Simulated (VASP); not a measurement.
ZrO2:

```
Zr O
1.0
     3.59610    0.00000    0.00000
     0.00000    3.59610    0.00000
     0.00000    0.00000    5.17700
Zr O
2 4
Cartesian
  1.7980 1.7980 2.5885
  0.0000 0.0000 0.0000
  1.7980 0.0000 4.1261
  1.7980 0.0000 1.5376
  0.0000 1.7980 3.6394
  0.0000 1.7980 1.0509
```

```yaml
Program: VASP 6.6.1
Task: relaxation of cell and atoms
Functional: BLYP
Dispersion: D3
Potentials_or_basis: VASP PAW PBE potentials, release 64 (Zr_sv, O)
Cutoff: 600 eV
k_mesh: 7 × 7 × 5
Occupations: fermi-dirac, width 0.05 eV
Spin: no spin polarisation
```

At the start: pressure 6.7 GPa; volume 11.16 Å³/atom.

**Question.** Where does the relaxation end?

**Answer.** Over 13 steps the energy falls by 9.4 meV/atom and the volume is 11.61 Å³/atom (+4.1 %); space group P4_2/nmc (No. 137, to 0.05 Å).

The path:
```csv
step,energy change (eV),largest force (eV/Å),pressure (GPa),volume (Å³)
1,0.0000,0.0011,6.68,66.95
2,0.0277,0.3054,-7.84,71.56
3,-0.0395,0.1375,-0.09,68.90
4,-0.0395,0.1348,-0.01,68.86
5,-0.0434,0.1300,0.06,68.95
6,-0.0487,0.1115,0.23,69.16
7,-0.0515,0.0913,0.08,69.29
8,-0.0553,0.0419,-0.20,69.57
9,-0.0557,0.0174,-0.34,69.70
10,-0.0560,0.0089,0.24,69.59
11,-0.0561,0.0041,0.14,69.61
12,-0.0562,0.0004,0.06,69.66
13,-0.0562,0.0028,0.01,69.69
```

Final structure:
```
Zr O
1.0
     3.62775    0.00000    0.00000
     0.00000    3.62775    0.00000
     0.00000    0.00000    5.29532
Zr O
2 4
Direct
  0.50000 0.50000 0.50000
  0.00000 0.00000 0.00000
  0.50000 0.00000 0.80662
  0.50000 0.00000 0.30662
  0.00000 0.50000 0.69338
  0.00000 0.50000 0.19338
```

Caveat: the PAW data sets were made with another functional, which shifts forces and pressure a little.

Run time: the BLYP+D3 cell relaxation behind this (6 atoms in its input) took 7.8 min of wall time on one MPI rank of Intel Xeon 6975P-C (Granite Rapids). Launch command: `mpirun -np 1 vasp_std > vasp.out`. The host was shared with other jobs.
